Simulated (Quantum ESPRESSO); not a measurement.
Crystal: PbO (Litharge).

```
CELL_PARAMETERS angstrom
3.99000 0.00000 0.00000
0.00000 3.99000 0.00000
0.00000 0.00000 5.01000
ATOMIC_POSITIONS crystal
Pb 0.50000 0.00000 0.76000
Pb 0.00000 0.50000 0.24000
O 0.50000 0.50000 0.00000
O 0.00000 0.00000 0.00000
```

Base run:

```yaml
Program: Quantum ESPRESSO 7.5
Functional: PBEsol
Potentials_or_basis: PseudoDojo 0.4.1 SR PBEsol standard
Cutoff: 1143 eV
Density_cutoff: 4572 eV
k_mesh: 7 × 7 × 6
Occupations: fermi-dirac, width 0.05 eV
Spin: no spin polarisation
```

Its results: band gap on the k mesh 1.35 eV, indirect (least direct gap 2.28 eV); pressure -0.4 GPa; largest force 0.242 eV/Å.

Q: The run is repeated on the same cell with these changes: functional from PBEsol to LDA; potentials or basis from PseudoDojo 0.4.1 SR PBEsol standard to PseudoDojo 0.4.1 SR LDA standard. What comes out?

A: Band gap on the k mesh 1.38 eV, indirect (least direct gap 2.27 eV); pressure -3.3 GPa; largest force 0.549 eV/Å.

Caveats: spin-orbit coupling is left out, which as a rule narrows the gap of such compounds by several tenths of an eV; the mesh misses the band edges, which the band path finds closer together.

Wall-clock times with 4 atoms in the input: LDA band structure, 2.5 min; PBEsol band structure, 2.8 min. They ran on one thread of Intel Xeon Platinum 8559C (Emerald Rapids). Each time covers all that its run computed. The hosts were shared with other jobs, which can slow a run.
